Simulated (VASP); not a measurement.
Here is a VASP 6.6.1 calculation.

INCAR

```
SYSTEM = TlBr
  PREC = Accurate
  ENCUT = 520
  EDIFF = 1E-7
  ISMEAR = -1
  SIGMA = 0.05
  LREAL = .False.
  LASPH = .True.
  NELM = 100
  ALGO = Normal
  ISIF = 2
  LWAVE = .False.
  LCHARG = .False.
  GGA = PE
  NBANDS = 17
```

The input KPOINTS:

```
regular mesh
0
Gamma
  7 7 7
  0 0 0
```

Contents of POSCAR:

```
TlBr
1.0
    0.0000000000      3.3420417635      3.3420417635
    3.3420417635      0.0000000000      3.3420417635
    3.3420417635      3.3420417635      0.0000000000
Tl Br
1 1
Direct
    0.0025060000      0.0010580000     -0.0059300000
    0.4875010000      0.5066630000      0.4954570000
```

Potentials or basis: VASP PAW PBE potentials, release 64 (Tl_d, Br).

Command:

```sh
$ cat potpaw_PBE.64/Tl_d/POTCAR potpaw_PBE.64/Br/POTCAR > POTCAR
$ mpirun -np 1 vasp_std > vasp.out
```

Problem. Estimate the pressure.

Solution. 0.7 GPa.

Problem. What does it give for the largest force?

Solution. 0.038 eV/Å.

Problem. Estimate the band gap on the k mesh.

Solution. 2.44 eV, direct.

Forces in eV/Å, atoms in the order of the input:
```
Tl   0.015 -0.029 -0.020
Br  -0.015  0.029  0.020
```

Caveat: spin-orbit coupling is left out, which as a rule narrows the gap of such compounds by several tenths of an eV; an odd mesh through Γ misses points on the zone boundary, where band edges often lie.

Time and hardware: the PBE single point behind this (2 atoms in its input) took 1.8 min on one MPI rank of Intel Xeon 6975P-C (Granite Rapids). The host was shared with other jobs, which can slow a run.
